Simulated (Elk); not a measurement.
PbF2 (Fluorocronite) in Elk: the effect of functional

PbF2 (Fluorocronite):

```
CELL_PARAMETERS angstrom
0.00000 2.96366 2.96366
2.96366 0.00000 2.96366
2.96366 2.96366 0.00000
ATOMIC_POSITIONS crystal
Pb 0.00000 0.00000 0.00000
F 0.75000 0.75000 0.75000
F 0.25000 0.25000 0.25000
```

Alike in all runs:

* Program: Elk 11.2.3 (patched build)
* Task: band structure
* Potentials or basis: APW+lo
* rgkmax: 8
* k mesh: 8 × 8 × 8
* Occupations: fermi-dirac, width 0.05 eV
* Spin: no spin polarisation

| functional | gap on the mesh (eV) |
| --- | --- |
| PBEsol | 4.31 |
| LDA | 4.26 |
| TB-mBJ | ? |

Task: What does the run with functional TB-mBJ give?

Result: gap on the mesh 5.83 eV.

Caveats: spin-orbit coupling is left out, which as a rule narrows the gap of such compounds by several tenths of an eV; some core charge leaks from the spheres; this is a model potential without an energy functional, so only levels have meaning (some runs).

Wall times with 3 atoms in the input: LDA band structure, 9.2 s; PBEsol band structure, 9.8 s; TB-mBJ band structure, 61 s. They ran on 8 threads of AMD EPYC 7R13 (Zen 3). Launch command: `OMP_NUM_THREADS=8 elk`. Each time covers all that its run computed. The hosts were shared with other jobs, which can slow a run.
